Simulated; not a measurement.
# Trial inputs on KYO2

The reference input for the program (plane-wave DFT with PAW):

```yaml
crystal:
  lattice:
    - [1.7282479152, 0.9978043991, 6.1940956399]
    - [-1.7282479152, 0.9978043991, 6.1940956399]
    - [0.0, -1.9956087982, 6.1940956399]
  atoms:
    - { symbol: K, position: [0.0, 0.0, 0.0] }
    - { symbol: "Y", position: [0.5, 0.5, 0.5] }
    - { symbol: O, position: [0.22872689, 0.22872689, 0.22872689] }
    - { symbol: O, position: [0.77127311, 0.77127311, 0.77127311] }
basis:
  ecutwfc: 420
kpoints:
  mp_grid: { grid: [6, 6, 6] }
hamiltonian:
  xc: pbe
scf:
  occupations: { method: gaussian, width: 0.1 }
output:
  forces: true
  stress: true
  eigenvalues: true
```

Command:

```bash
dft run input.yaml --threads 1 --pin off --max-ram 1331MiB --backend cpu --events-out ev --progress --plain --runs-dir out
```

The run converges in 6 SCF iterations on 32 irreducible k-points: pressure 2.04 GPa, largest force 0.069 eV/Å, gap on the sampled k-points 4.06 eV.

These settings were drawn at random to show what each does; none of the numbers is a converged property of the crystal. Each trial's input is given as a difference from the reference's; energies are extrapolated to zero smearing where there is one, and pressure is positive in compression. Charged cells sit in a uniform background, and their pressures hang on that convention.

**Question.** Trial 1:

```diff
 hamiltonian:
-  xc: pbe
+  xc: lda
 scf:
+  max_iter: 30
+  convergence: { dr2_threshold: "1e-7 eV" }
```

How does this run end?

**Answer.** The run converges in 6 SCF iterations on 32 irreducible k-points: pressure -5.38 GPa, largest force 0.205 eV/Å, gap on the sampled k-points 3.89 eV. It warns that the SCF threshold is loose for the stress.

**Question.** Trial 2:

```diff
 crystal:
   lattice:
-    - [1.7282479152, 0.9978043991, 6.1940956399]
-    - [-1.7282479152, 0.9978043991, 6.1940956399]
-    - [0.0, -1.9956087982, 6.1940956399]
+    - [1.8262772569, 1.0544016659, 6.5454359265]
+    - [-1.8262772569, 1.0544016659, 6.5454359265]
+    - [0.0, -2.1088033318, 6.5454359265]
+  symmetry: { time_reversal: false }
+total_charge: 0.5
 kpoints:
-  mp_grid: { grid: [6, 6, 6] }
+  mp_grid: { kspacing: 0.78 }
 hamiltonian:
-  xc: pbe
+  xc: mbj
 scf:
+  max_iter: 20
```

What does the program give?

**Answer.** The program refuses the input:

```text
Error: YAML parse error: error: line 18 column 7: hamiltonian.xc: unknown variant `mbj`, expected one of `lda`, `lda-pw`, `pw92`, `pbe`, `pbesol`, `rpbe`, `revpbe`, `blyp`, `pbe0`, `revpbe0`, `b3lyp`, `b3lyp5`, `hse06`, `wpbeh`, `hiss`, `lc_wpbe`, `cam_b3lyp`, `hf`, `r2scan` …
```

Next try, with these keys changed back:

```diff
 hamiltonian:
-  xc: mbj
+  xc: pbe
```

The program refuses the input:

```text
Error: inconsistent input (crystal.symmetry.time_reversal, crystal.symmetry.detect): time_reversal: false is refused where crystal.symmetry.detect is not typed false — with detection left on, false cannot take time reversal from the run: detection, or the section that takes its place, decides whether it is kept …
```

Next try, with these keys changed back:

```diff
 crystal:
   lattice:
-    - [1.8262772569, 1.0544016659, 6.5454359265]
-    - [-1.8262772569, 1.0544016659, 6.5454359265]
-    - [0.0, -2.1088033318, 6.5454359265]
+    - [1.7282479152, 0.9978043991, 6.1940956399]
+    - [-1.7282479152, 0.9978043991, 6.1940956399]
+    - [0.0, -1.9956087982, 6.1940956399]
```

The message stays the same; the change is kept.

Next try, with these keys changed back:

```diff
 crystal:
-  symmetry: { time_reversal: false }
```

The run converges in 7 SCF iterations on 6 irreducible k-points: pressure 10.73 GPa (with the neutralising background of the charged cell), largest force 0.288 eV/Å, no gap.

**Question.** Trial 3:

```diff
 basis:
-  ecutwfc: 420
+  ecutwfc: "12 Ha"
 kpoints:
-  mp_grid: { grid: [6, 6, 6] }
+  mp_grid: { grid: [2, 3, 2], shift: [0.29, 0.37, 0.7] }
 scf:
-  occupations: { method: gaussian, width: 0.1 }
+  occupations: { method: fixed }
+  lower_state_search: standard
```

What happens?

**Answer.** The run converges in 6 SCF iterations on 12 irreducible k-points: energy 87.0 meV per atom above the reference, pressure 2.07 GPa, largest force 0.076 eV/Å, gap on the sampled k-points 4.99 eV. It warns that the cutoff lies under the recommended one, 420 eV for these potentials; that the mesh lowers the symmetry.

**Question.** Trial 4:

```diff
 crystal:
   atoms:
-    - { symbol: "Y", position: [0.5, 0.5, 0.5] }
+    - { symbol: "Y", position: [0.5, 0.5, 0.5], spin: 0.1 }
 kpoints:
-  mp_grid: { grid: [6, 6, 6] }
+  mp_grid: { grid: [3, 3, 3] }
 scf:
-  occupations: { method: gaussian, width: 0.1 }
+  occupations: { method: gaussian, width: 0.026 }
+  lower_state_search: "off"
+  max_iter: 100
 output:
+  populations: true
+magnetization:
+  spin_polarized: true
+  magnetic_field: 10
```

How does this run end?

**Answer.** The run converges in 14 SCF iterations on 6 irreducible k-points: pressure 2.13 GPa, largest force 0.074 eV/Å, gap on the sampled k-points 4.29 eV, cell moment 0.00 μB (in the typed magnetic field). It warns that the starting moments were lost.

**Question.** Trial 5:

```diff
 kpoints:
+  band_path: { path: [[0, 0, 0], [0.5, 0, 0], [0.5, 0.5, 0.5]], npoints: 4 }
```

What happens?

**Answer.** The run converges in 6 SCF iterations on 32 irreducible k-points: the reference's energy to 0.01 meV per atom, pressure 2.04 GPa, largest force 0.069 eV/Å, gap on the sampled k-points 4.06 eV.

**Question.** Trial 6 (origin moved):

```diff
 crystal:
   atoms:
-    - { symbol: K, position: [0.0, 0.0, 0.0] }
-    - { symbol: "Y", position: [0.5, 0.5, 0.5] }
-    - { symbol: O, position: [0.22872689, 0.22872689, 0.22872689] }
-    - { symbol: O, position: [0.77127311, 0.77127311, 0.77127311] }
+    - { symbol: K, position: [0.1, 0.89, 0.509] }
+    - { symbol: "Y", position: [0.6, 1.39, 1.009] }
+    - { symbol: O, position: [0.32872689, 1.11872689, 0.73772689] }
+    - { symbol: O, position: [0.87127311, 1.66127311, 1.28027311] }
 hamiltonian:
+  dispersion: d4
```

What happens?

**Answer.** The run converges in 6 SCF iterations on 32 irreducible k-points: pressure 0.29 GPa, largest force 0.050 eV/Å, gap on the sampled k-points 4.06 eV.